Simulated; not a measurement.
# MgTl (Pm-3m): reference runs

How does MgTl come out in PBE? The cell is run as given and disturbed.

Everything below comes from runs of the program. Logs are shortened: lines on timing, memory, paths and dates and some standing lists are left out, and cuts for length are marked.

## (1) The structure

The structure is cubic, space group Pm-3m (No. 221). The conventional cell has a = 3.628 Å, b = 3.628 Å, c = 3.628 Å, α = 90.00°, β = 90.00°, γ = 90.00°. Tl (site symmetry m-3m) is surrounded by 8 Mg at 3.14 Å. Mg (site symmetry m-3m) has 8 Tl at 3.14 Å as nearest neighbours.

## (2) Single point, PBE

Contents of input.yaml:

```yaml
crystal:
  lattice:
    - [3.628, 0.0, 0.0]
    - [0.0, 3.628, 0.0]
    - [0.0, 0.0, 3.628]
  atoms:
    - { symbol: Tl, position: [0.5, 0.5, 0.5] }
    - { symbol: Mg, position: [0.0, 0.0, 0.0] }
kpoints:
  mp_grid: { grid: [7, 7, 7] }
scf:
  occupations: { method: fermi_dirac, width: 0.05 }
hamiltonian:
  xc: pbe
  pseudopotentials: { kind: all_electron, lapw: { basis_error: 0.001 } }
output:
  forces: true
  stress: true
  eigenvalues: true
  populations: true
```

Potentials or basis: all-electron LAPW, scalar-relativistic.

Run with:

```
$ dft run input.yaml --threads 1 --pin off --max-ram 3072MiB --backend cpu --events-out ev --progress --plain --runs-dir out
```

Standard output:

```text
Warning: RAYON_NUM_THREADS=1 ignored (pool sized by the plan → 1); use --threads N
Tl: projections on atomic orbitals take those of the free atom 1s2 2s2 2p6 3s2 3p6 3d10 4s2 4p6 4d10 4f14 5s2 5p6 5d10 6s2 6p1, of charge +0.00 (hamiltonian.pseudopotentials.projection_atoms)
Mg: projections on atomic orbitals take those of the free atom 1s2 2s2 2p6 3s2, of charge +0.00 (hamiltonian.pseudopotentials.projection_atoms)
LAPW: plane waves up to 6.416 Å⁻¹, error target 1.0e-3 eV per atom; small_component_spin mean_spin; Mg in spheres of 1.394 Å, 10 of its electrons in bands, Dirac shells []; Tl in spheres of 1.748 Å, 35 of its electrons in bands, Dirac shells [] (how accurate: hamiltonian.pseudopotentials.lapw.basis_error, Limitations)
Engine: dft, aarch64-unknown-linux-gnu
Pseudopotentials: kind: all_electron
Pseudopotential: Tl, LAPW, valence charge 35, lapw/all_electron/scalar/gaussian/Tl, Koelling and Harmon's equation, gaussian nucleus
Pseudopotential: Mg, LAPW, valence charge 10, lapw/all_electron/scalar/gaussian/Mg, Koelling and Harmon's equation, gaussian nucleus
Functional definition: PBE
  parameter kappa = 0.804
  parameter beta = 0.06672455060314922
  exchange = pbe_x(kappa = kappa, mu = beta*pi^2/3)
  correlation = pbe_c(beta = beta)
Crystal: 2 atoms, lattice volume = 47.753 Å³
Basis set: ecut = 156.82267746651726 eV, 203 PW (Γ), exchange–correlation at level 2
Bands: 27, of which v1, the nominal top of the filled ones, is band 23 counted from 1 (22 counted from 0)
Symmetry: 48 space group operations
Space group: Pm-3m (ITA 221), of the structure as read, at distance tolerance 3.6e-5 Å
k-points: 20 of 343
Non-local potential: Tl, projectors of the file, none
Non-local potential: Mg, projectors of the file, none
Initial density: superposition of atomic densities (chi_scale 0.1, normalization cell, long waves kept (reshape's long-wave potential 0.00 eV rms))
Initial wavefunctions: plane waves of lowest kinetic energy (no species holds an atomic orbital)
Functional: x = pbe(κ = 0.804, μ = 0.2195149727645171), c = pbe(β = 0.06672455060314922)
iter 1 solved again at ethr=3.03e-4 eV; its pass at ethr=1.00e-1 eV (dr2=1.36e-1 eV) is discarded
SCF iter   1: F=—  HF=-556227.757080 eV  |F-HF|=—  |Δ(HF+E_count)|=         —  Δρ=1.18e-2  dr2=1.37e-1  ethr=3.03e-4  ⟨swp⟩=2.6  Hψ=3474  notcnv=0
preconditioner: auto → Resta (q_TF=auto, 2.701 Å⁻¹)  ε∞=3.4  [insulator: Δε(μ)=0.398 eV  Ē_g=13.490 eV  σ=0.050 eV  W_gap=0.96  n_scr=18 (ndim 8)  ℏωp=20.8 eV  f_vac=0.000  D(μ)=0.22/eV (n_scr^D=0)  ε∞_Penn≈3.4]
SCF iter   2: F=—  HF=-556227.696095 eV  |F-HF|=—  |Δ(HF+E_count)|=   6.10e-2  Δρ=8.38e-3  dr2=7.93e-2  ethr=3.03e-4  ⟨swp⟩=2.0  Hψ=1596  notcnv=0
SCF iter   3: F=—  HF=-556227.675707 eV  |F-HF|=—  |Δ(HF+E_count)|=   2.04e-2  Δρ=3.67e-3  dr2=1.53e-2  ethr=1.76e-4  ⟨swp⟩=2.0  Hψ=1630  notcnv=0
SCF iter   4: F=—  HF=-556227.668554 eV  |F-HF|=—  |Δ(HF+E_count)|=   7.15e-3  Δρ=1.38e-3  dr2=2.38e-3  ethr=3.40e-5  ⟨swp⟩=2.0  Hψ=1595  notcnv=0
iter 5 solved again at ethr=2.74e-7 eV; its pass at ethr=5.28e-6 eV (dr2=1.23e-4 eV) is discarded
SCF iter   5: F=—  HF=-556227.668505 eV  |F-HF|=—  |Δ(HF+E_count)|=   4.88e-5  Δρ=3.34e-4  dr2=1.23e-4  ethr=2.74e-7  ⟨swp⟩=2.0  Hψ=2708  notcnv=0
SCF iter   6: F=—  HF=-556227.668378 eV  |F-HF|=—  |Δ(HF+E_count)|=   1.27e-4  Δρ=6.97e-5  dr2=2.23e-6  ethr=2.74e-7  ⟨swp⟩=2.0  Hψ=1596  notcnv=0
SCF iter   7: F=—  HF=-556227.668379 eV  |F-HF|=—  |Δ(HF+E_count)|=   3.64e-7  Δρ=1.54e-5  dr2=1.30e-7  ethr=4.95e-9  ⟨swp⟩=2.0  Hψ=1596  notcnv=0
SCF iter   8: F=-556227.668379 eV  HF=-556227.668379 eV  |F-HF|=3.19e-8  |Δ(HF+E_count)|=   3.27e-8  Δρ=2.67e-6  dr2=4.57e-9  ethr=2.89e-10  ⟨swp⟩=2.0  Hψ=1596  notcnv=0
SCF 1 converged in 8 iterations: F = -556227.668379 eV  dr2 = 4.57e-9
SCF converged after 8 iterations
Free energy (F): -556227.668379 eV
Harris-Foulkes:  -556227.668379 eV  (|F-HF|=3.19e-8)
Internal energy: -556227.665135 eV  (E = F + TS)
E sigma→0 (E₀):  -556227.666757 eV
Entropy (-TS):   -0.003244 eV (-1.622 meV/atom)
Fermi energy:    12.318195 eV
--- Per-component energies (eV) ---
  E_band       = -2219.126268
  E_kinetic    = 638003.480908
  E_xc         = -10805.436998
  E_electrostatic = -1183425.709045  (all electrons and nuclei)
  E_smearing   = -0.003244  (= −TS)
  E_closure    = 0.000000  (closes the sum)
  E_atoms      = -556223.891289  (free atoms, spherical and without spin; not in F)
  Σ components = -556227.668379   (vs F -556227.668379, Δ=0.00e0)
  Basis errors (estimates in eV, not in F): energy 2.5e-4 per atom: plane waves 2.3e-4 (1.2e-4 summed), levels above the bands 2.4e-36, relativity 2.3e-8, radial functions 1.9e-5, core shells 2.8e-9; eigenvalues (radial functions only) 7.9e-6; not estimated: angular momenta, meshes, grids; target (lapw.basis_error) 1.0e-3; muffin-tin radii Mg 1.394 Å, Tl 1.748 Å
--- Forces (eV/Å), atoms counted from 1 ---
  atom   1  Tl     0.00000000    -0.00000000    -0.00000000
  atom   2  Mg    -0.00000000     0.00000000     0.00000000
  max |Σ_I F_I| component: 2.63e-31 eV/Å
--- Stress (GPa, compression-positive) ---
        1.291635       0.000000       0.000000
        0.000000       1.291635       0.000000
        0.000000       0.000000       1.291635
  P = ⅓ Tr σ = 1.2916 GPa (12.916 kbar)
--- Band table (eV; the first three rows and the last of 20) ---
  k-point 0: bands = ["-114.3907", "-97.7086", "-97.7052", "-97.7052", "-97.7052", "-97.7025", "-97.7025", "-97.7025", "-64.3397", "-59.6099", "-59.6099", "-59.6099", "-31.0937", "-31.0937", "-31.0937", "0.6068", "0.6068", "0.9618", "0.9618", "0.9618", "2.7880", "14.8400", "14.8400", "14.8400", "15.8614", "17.6587", "17.6587"]
  k-point 1: bands = ["-114.3907", "-97.7086", "-97.7052", "-97.7052", "-97.7052", "-97.7025", "-97.7025", "-97.7025", "-64.3397", "-59.6102", "-59.6099", "-59.6099", "-31.0944", "-31.0937", "-31.0937", "0.6133", "0.6618", "0.9367", "0.9367", "0.9645", "3.0288", "12.5128", "15.1108", "15.1108", "16.6362", "17.7633", "19.7548"]
  k-point 2: bands = ["-114.3907", "-97.7086", "-97.7052", "-97.7052", "-97.7052", "-97.7025", "-97.7025", "-97.7025", "-64.3397", "-59.6110", "-59.6098", "-59.6098", "-31.0959", "-31.0936", "-31.0936", "0.6281", "0.7761", "0.8811", "0.8811", "0.9706", "3.7504", "9.8845", "15.8700", "15.8700", "17.2688", "18.0484", "21.5795"]
  k-point 19: bands = ["-114.3907", "-97.7086", "-97.7052", "-97.7052", "-97.7052", "-97.7025", "-97.7025", "-97.7025", "-64.3394", "-59.6114", "-59.6114", "-59.6114", "-31.0965", "-31.0965", "-31.0965", "0.6643", "0.6706", "0.6706", "1.1359", "1.1359", "8.2192", "11.8400", "12.0417", "12.0417", "14.2479", "14.8901", "14.8901"]
--- Löwdin populations: 2 sites ---
  site symbol       q [e]
     0     Tl     82.3236
     1     Mg     10.5607
  spilling = 0.001243 (of n_electrons = 93.000000)
```

populations.tsv:

```text
# site	symbol	l	j	q
# orbitals = lowdin
# n_electrons = 93.000000
# spilling = 0.001243
# projection_atom_Tl: 1s2 2s2 2p6 3s2 3p6 3d10 4s2 4p6 4d10 4f14 5s2 5p6 5d10 6s2 6p1
# projection_atom_Mg: 1s2 2s2 2p6 3s2
0	Tl	0_1S	-	2.000000
0	Tl	0_2S	-	1.999997
0	Tl	0_3S	-	1.999959
0	Tl	0_4S	-	1.999611
0	Tl	0_5S	-	1.995364
0	Tl	0_6S	-	1.724780
0	Tl	1_2P	-	6.000000
0	Tl	1_3P	-	5.999999
0	Tl	1_4P	-	5.999957
0	Tl	1_5P	-	5.996030
0	Tl	1_6P	-	2.631850
0	Tl	2_3D	-	10.000000
0	Tl	2_4D	-	9.999998
0	Tl	2_5D	-	9.976093
0	Tl	3_4F	-	13.999999
1	Mg	0_1S	-	1.999815
1	Mg	0_2S	-	1.982067
1	Mg	0_3S	-	0.580609
1	Mg	1_2P	-	5.998245
```

Wall time 8 s (1 thread of Arm Neoverse N1, shared host); peak memory 0.26 GiB.

What came out:

```yaml
Free_energy: -556227.6684 eV
Pressure: 1.3 GPa
Band_gap_on_the_k_mesh: none (metal or under the smearing width)
Loewdin_charges: Tl -1.32; Mg +1.44 e
```

Levels at points of the mesh, in eV from the Fermi level:
```csv
k point,band 18,band 19,band 20,band 21,band 22,band 23,band 24,band 25,band 26,band 27
"(0.00, 0.00, 0.00)",-11.36,-11.36,-11.36,-9.53,2.52,2.52,2.52,3.54,5.34,5.34
```

Caveat: the atomic charges don't sum to the cell's charge.

## (3) Single point, PBE (atoms moved at random, drawn with an rms of 0.05 Å)

Edit input.yaml of step 2 so:

```diff
@@ -6,4 +6,4 @@
   atoms:
-    - { symbol: Tl, position: [0.5, 0.5, 0.5] }
-    - { symbol: Mg, position: [0.0, 0.0, 0.0] }
+    - { symbol: Tl, position: [0.498187, 0.501675, 0.495605] }
+    - { symbol: Mg, position: [-0.007545, 0.006809, 0.00987] }
 kpoints:
```

Potentials or basis: all-electron LAPW, scalar-relativistic.

Run with:

```
$ dft run input.yaml --threads 1 --pin off --max-ram 3072MiB --backend cpu --events-out ev --progress --plain --runs-dir out
```

Run time: 85 s. Hardware: 1 thread of Arm Neoverse N1, shared host; peak memory 0.46 GiB.

Results (log left out):

```yaml
Free_energy: -556227.6653 eV
Pressure: 1.3 GPa
Largest_force: 0.106 eV/Å
Band_gap_on_the_k_mesh: none (metal or under the smearing width)
Loewdin_charges: Tl -1.32; Mg +1.44 e
```

Forces in eV/Å, atoms in the order of the input:
```
Tl  -0.038  0.034  0.093
Mg   0.038 -0.034 -0.093
```

Levels at points of the mesh, in eV from the Fermi level:
| k point | band 19 | band 20 | band 21 | band 22 | band 23 | band 24 | band 25 | band 26 | band 27 |
| --- | --- | --- | --- | --- | --- | --- | --- | --- | --- |
| (0.00, 0.00, 0.00) | -11.36 | -11.36 | -9.53 | 2.52 | 2.52 | 2.52 | 3.54 | 5.34 | 5.34 |

Caveat: the atomic charges don't sum to the cell's charge.
